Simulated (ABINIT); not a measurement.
A run of ABINIT 10.8.3 (patched build) is set up as follows.

File run.abi:

```
# Pseudopotentials
pp_dirpath "./"
pseudos "Ru.upf, Nb.upf"

# Structure
acell 5.6691783739 5.6691783739 6.3872743012
rprim
     1.0000000000     0.0000000000     0.0000000000
     0.0000000000     1.0000000000     0.0000000000
     0.0000000000     0.0000000000     1.0000000000
ntypat 2
znucl 44 41
natom 2
typat 1 2
xred
     0.5000000000     0.5000000000     0.5000000000
     0.0000000000     0.0000000000     0.0000000000

# Plane-wave basis
ecut 1142.878222 eV

# k points
kptopt 1
ngkpt 9 9 8
nshiftk 1
shiftk 0.0 0.0 0.0

# Exchange and correlation
ixc -116133

# Bands and occupations
nband 19
occopt 3
tsmear 0.05 eV

# SCF cycle
nstep 100
tolvrs 1.0e-10

# Output
iomode 3
prtwf 0
prtden 0
prteig 0
prtebands 0
```

Potentials or basis: PseudoDojo NC SR PBEsol v0.4 stringent.

The run is started by

```bash
$ abinit run.abi > log 2>&1
```

Question: What does it give for the band gap on the k mesh?

Answer: None (metal or under the smearing width).

Question: Predict the pressure.

Answer: 4.9 GPa.

Stress tensor (GPa, compression positive):
```
5.61 0.00 0.00
0.00 5.61 0.00
0.00 0.00 3.54
```

Time and hardware: the PBEsol single point behind this (2 atoms in its input) took 2.3 min (wall time) on one thread of Intel Xeon Platinum 8375C (Ice Lake). The host was shared with other jobs, which can slow a run.
